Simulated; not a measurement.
**HfS under changes of volume**

One of the cells (17.016 Å³/atom); the others are scaled copies at fixed shape and fractional positions:

```xyz
2
Lattice="3.3852 0.0000 0.0000 -1.6926 2.9317 0.0000 0.0000 0.0000 3.4292" Properties=species:S:1:pos:R:3 pbc="T T T"
Hf    0.0000    0.0000    0.0000
S     1.6926    0.9772    1.7146
```

The cell comes from a database or a generator and needn't be the stable form of this composition.

| Item | Value |
| --- | --- |
| Program | unnamed code |
| Functional | PBE |
| Potentials or basis | all-electron LAPW, scalar-relativistic |
| Cutoff | 262 eV (chosen from the basis error) |
| Basis error allowed | 0.0005 eV/atom |
| k mesh | 9 × 9 × 8 |
| Occupations | fermi-dirac, width 0.05 eV |
| Spin | no spin polarisation |

| volume (Å³/atom) | energy over the lowest point (meV/atom) | pressure (GPa) |
| --- | --- | --- |
| 15.995 | ? | ? |
| 16.336 | 26.09 | 9.5 |
| 16.676 | 10.05 | 5.7 |
| 17.016 | 1.60 | 2.3 |
| 17.357 | 0.00 | -0.7 |
| 17.697 | 4.55 | -3.5 |
| 18.037 | 14.64 | -6.0 |

Task: What does the run at 15.995 Å³/atom give?

Result: Energy over the lowest point 50.58 meV/atom; pressure 13.7 GPa.

Worked out: A Birch-Murnaghan fit of order 3 (a polynomial in V^(-2/3)) to the other rows has its minimum at 17.27 Å³/atom with B0 = V·E''(V) = 151 GPa and B' = 4.4 at fixed shape and positions, which overstates the stiffness. It gives 50.67 meV/atom at 15.995 Å³/atom, against the run's 50.58, and -dE/dV = 13.7 GPa, against 13.7.

Energies are extrapolated to zero smearing.

The runs don't all hold the same shells in valence.

Run times: 7 timed runs behind this (PBE single point; inputs of 2 atoms) took 47 to 55 s of wall time each (median 53 s), on one thread of Intel Xeon at 2.5 GHz (Skylake/Cascade Lake). Launch command: `dft run input.yaml --threads 1 --pin off --max-ram 3072MiB --backend cpu --events-out ev --progress --plain --runs-dir out`. The hosts were shared, and the program was a development build.
